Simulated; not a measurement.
AgAu under changes of volume

One of the cells (17.408 Å³/atom); the others are scaled copies at fixed shape and fractional positions:

```xyz
2
Lattice="1.4576 0.8415 4.7306 -1.4576 0.8415 4.7306 0.0000 -1.6831 4.7306" Properties=species:S:1:pos:R:3 pbc="T T T"
Au    0.0000    0.0000    7.0960
Ag    0.0000    0.0000    0.0000
```

The cell comes from a database or a generator and needn't be the stable form of this composition.

* Program: an electronic-structure code
* Functional: LDA
* Potentials or basis: all-electron LAPW, scalar-relativistic
* Cutoff: 242 eV (chosen from the basis error)
* Basis error allowed: 0.001 eV/atom
* k mesh: 11 × 11 × 11
* Occupations: fermi-dirac, width 0.05 eV
* Spin: no spin polarisation

```tsv
volume (Å³/atom)	energy over the lowest point (meV/atom)	pressure (GPa)
16.364	0.00	-0.9
16.712	5.58	-4.1
17.060	17.61	-6.9
17.408	35.21	-9.3
17.756	?	?
18.104	84.17	-13.1
18.453	114.27	-14.6
```

Question: What does the run at 17.756 Å³/atom give?

Answer: Energy over the lowest point 57.62 meV/atom; pressure -11.3 GPa.

Worked out: A Birch-Murnaghan fit of order 3 (a polynomial in V^(-2/3)) to the other rows has its minimum at 16.27 Å³/atom, just outside them, with B0 = V·E''(V) = 168 GPa and B' = 5.9 at fixed shape and positions, which overstates the stiffness. It gives 57.64 meV/atom at 17.756 Å³/atom, against the run's 57.62, and -dE/dV = -11.3 GPa, against -11.3.

Energies are extrapolated to zero smearing.

Timing: 7 timed runs behind this (LDA single point; inputs of 2 atoms) needed 1.8 to 2.4 min of wall time each (median 2 min), on one thread of Intel Xeon at 2.5 GHz (Skylake/Cascade Lake). Launch command: `dft run input.yaml --threads 1 --pin off --max-ram 3072MiB --backend cpu --events-out ev --progress --plain --runs-dir out`. The hosts were shared with other jobs. The program was a development build.
